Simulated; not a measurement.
# ZrO₂: gradients before and after relaxing the atoms

Start: a COD entry, atoms as given.

Space group P2_1/c (No. 14); a = 5.2100, b = 5.2600, c = 5.3700 Å, β = 99.47°.

| site | Wyckoff | site symmetry | x | y | z |
| --- | --- | --- | --- | --- | --- |
| Zr1 | 2a | -1 | 0.0000 | 0.0000 | 0.0000 |
| Zr3 | 2d | -1 | 0.5000 | 0.5000 | 0.0000 |
| O5 | 4e | 1 | 0.8000 | 0.7800 | 0.2100 |
| O9 | 4e | 1 | 0.7120 | 0.2500 | 0.2100 |

One atom of each set is listed.

Level of theory: DFT, PBE, plane waves and PAW (field gradients read without the response of the frozen cores, which leaves them typically 4 to 6 % off), scalar-relativistic, 420 eV cutoff, Γ-centred 5×5×5 k-points, Fermi–Dirac smearing 0.02 eV.

The largest force at the start is 2.8 eV/Å. Relaxing the ions at fixed cell moves them by 0.367 Å at most (atom 9, O) and 0.242 Å rms.

```csv
site,moved (Å),first shell before,first shell after,V_zz before (10²¹ V/m²),η before
Zr1,0.000,8 O at 2.02–2.41 Å,8 O at 2.17–2.62 Å,-24.0,0.40
Zr3,0.000,6 O at 1.95–2.44 Å; also 2 O at 2.65 Å,8 O at 2.16–2.62 Å,-36.7,0.38
O5,0.205,3 Zr at 2.02–2.30 Å; also 1 Zr at 2.65 Å,4 Zr at 2.16–2.62 Å,0.91,0.97
O9,0.367,4 Zr at 1.95–2.44 Å,4 Zr at 2.17–2.62 Å,-4.70,0.14
```

(1) What are V_zz and η after the relaxation?

Results:

(1) 

| site | V_zz after | η after | change of V_zz |
| --- | --- | --- | --- |
| Zr1 | 14.34 | 0.19 | – |
| Zr3 | 14.40 | 0.19 | – |
| O5 | -1.06 | 0.41 | – |
| O9 | -1.07 | 0.39 | +3.63 |

The largest change of V_zz along a kept axis is on O9, from -4.70 to -1.07. The whole tensor moves most on Zr3, by 31.60 along its most changed direction. In per cent, |V_zz| changes by -77 on O (all sites that start above 0.5, bar those whose gradient vanishes or changes sign or whose main axis turns by over 40°). On O9 V_xx and V_yy change places (or their axes turn by over 50°), so the two values of η hide a larger change. On Zr3, Zr1, O5 the largest principal value lies along another axis in the second run, so the two V_zz can't be compared directly.

Without spin–orbit coupling (the program notes it for Zr) the gradients can shift by some per cent, and by up to a factor of two, as the program warns.
Before: At this cell the PBE pressure is -1.9 GPa (principal stresses up to 10 GPa in size), so it isn't the equilibrium cell of PBE. The entry's cell may itself be off.
After: At this cell the PBE pressure is -8 GPa (principal stresses up to 13 GPa in size), so it isn't the equilibrium cell of PBE. The entry's cell may itself be off.

Cost: of two timed runs behind this (inputs of 12 atoms), the shorter took 8 s of wall time and the longer 29 s, on one thread of AMD EPYC 9R45 (Zen 5). Launch command: `dft run input.yaml --threads 1 --pin off --max-ram 3072MiB --backend cpu --events-out ev --progress --plain --runs-dir out`. The hosts were shared with other jobs. The program was a development build.
